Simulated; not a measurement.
The system is EuMg2Bi2.

```
CELL_PARAMETERS angstrom
4.77160 0.00000 0.00000
-2.38580 4.13233 0.00000
0.00000 0.00000 7.83650
ATOMIC_POSITIONS crystal
Bi 0.33333 0.66667 0.75008
Bi 0.66667 0.33333 0.24992
Eu 0.00000 0.00000 0.00000
Mg 0.33333 0.66667 0.37240
Mg 0.66667 0.33333 0.62760
```

| Property | Result |
| --- | --- |
| Program | unnamed code |
| Task | relaxation of cell and atoms |
| Functional | PBE |
| Dispersion | D4 |
| Potentials or basis | built-in PAW |
| Cutoff | 420 eV (not typed: the program's choice for these potentials) |
| k mesh | 7 × 7 × 4 |
| Occupations | fermi-dirac, width 0.05 eV |
| Spin | collinear spin, ferromagnetic start |
| Starting moments | [0.0, 0.0, 7.0, 0.0, 0.0] μB |

At the start: volume 30.90 Å³/atom.

Question: Where does the relaxation end?

Answer: It ends after 5 steps and the volume is 30.44 Å³/atom (-1.5 %); space group P-3m1 (No. 164, to 0.05 Å); moment 7.00 μB per cell.

The path:
| step | energy change (eV) | largest force (eV/Å) | volume (Å³) |
| --- | --- | --- | --- |
| 1 | 0.0000 | 0.1672 | 154.52 |
| 2 | -0.0105 | 0.1064 | 152.34 |
| 3 | -0.0128 | 0.0129 | 152.37 |
| 4 | -0.0129 | 0.0004 | 152.19 |
| 5 | -0.0124 | 0.0005 | 152.19 |

Final structure:
```cif
data_structure
_symmetry_space_group_name_H-M 'P 1'
_symmetry_Int_Tables_number 1
_cell_length_a 4.7761
_cell_length_b 4.7761
_cell_length_c 7.7040
_cell_angle_alpha 90.000
_cell_angle_beta 90.000
_cell_angle_gamma 120.000
_cell_volume 152.19
loop_
_atom_site_label
_atom_site_type_symbol
_atom_site_fract_x
_atom_site_fract_y
_atom_site_fract_z
_atom_site_occupancy
Bi1 Bi 0.33333 0.66667 0.75542 1
Bi2 Bi 0.66667 0.33333 0.24458 1
Eu1 Eu 0.00000 0.00000 0.00000 1
Mg1 Mg 0.33333 0.66667 0.37081 1
Mg2 Mg 0.66667 0.33333 0.62919 1
```

Caveat: the plane-wave basis is chosen anew once the cell has moved, so the energies of steps on either side of that aren't comparable; without U or exact exchange the f levels are misplaced, which can close gaps and shift moments and volumes; pairwise dispersion overbinds metals, which lowers pressure and volume.

Run time: the PBE+D4 cell relaxation behind this (5 atoms in its input) took 47 s of wall time on 2 threads of Intel Xeon Platinum 8488C (Sapphire Rapids), with a peak memory of 0.71 GiB. The command was `dft run input.yaml --threads 2 --pin off --max-ram 5632MiB --backend cpu --events-out ev --progress --plain --runs-dir out`. The host was shared, and the program was a development build.
